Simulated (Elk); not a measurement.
# SnSb: density and ELF between two neighbours

```
CELL_PARAMETERS angstrom
0.00000 3.06931 3.06931
3.06931 0.00000 3.06931
3.06931 3.06931 0.00000
ATOMIC_POSITIONS crystal
Sn 0.50000 0.50000 0.50000
Sb 0.00000 0.00000 0.00000
```

Atom numbers follow the list: Sn1, Sb2.

The cell is the one relaxed in the Materials Project (mp-10635), not relaxed further here; entries there can be hypothetical.

Spin–orbit coupling is left out, though it moves levels of the heavy atoms by tenths of an eV or more.

Method: DFT, PBE, all-electron APW+lo, Dirac cores, scalar-relativistic bands in Elk 11.2.3 with local patches.

The runs use a Γ-centred 9×9×9 k mesh, Fermi–Dirac smearing of 0.0272 eV, R·Kmax = 8 on the mean sphere radius, lmax = 10, no spin polarisation; no run of a second program bears this one out, and levels, gaps and moments can depend on Elk's basis and start.

The line runs from the nucleus of Sb2 to its nearest neighbour, Sn1 or a periodic image of it, 3.069 Å away.

Sphere radii: Sn 2.60, Sb 2.60 bohr.

The ELF can kink where the line crosses a sphere's surface.

Question: Where is the density lowest on the line, and how low?

Answer: 0.25 e/Å³, about 1.56 Å from Sb2, where the ELF is 0.53.

The profile (rows next to the minimum left out):

```csv
x (Å),density (e/Å³),ELF
0.104,864,0.43
0.312,34.2,0.33
0.520,10.7,0.72
0.728,2.23,0.35
0.936,0.737,0.26
1.144,0.4,0.45
1.977,0.407,0.27
2.185,0.922,0.25
2.393,3.46,0.51
2.601,15.3,0.77
2.809,52,0.21
```

The Elk run behind this (2 atoms in its input) needed 45 s of wall time on one thread (processor not recorded).
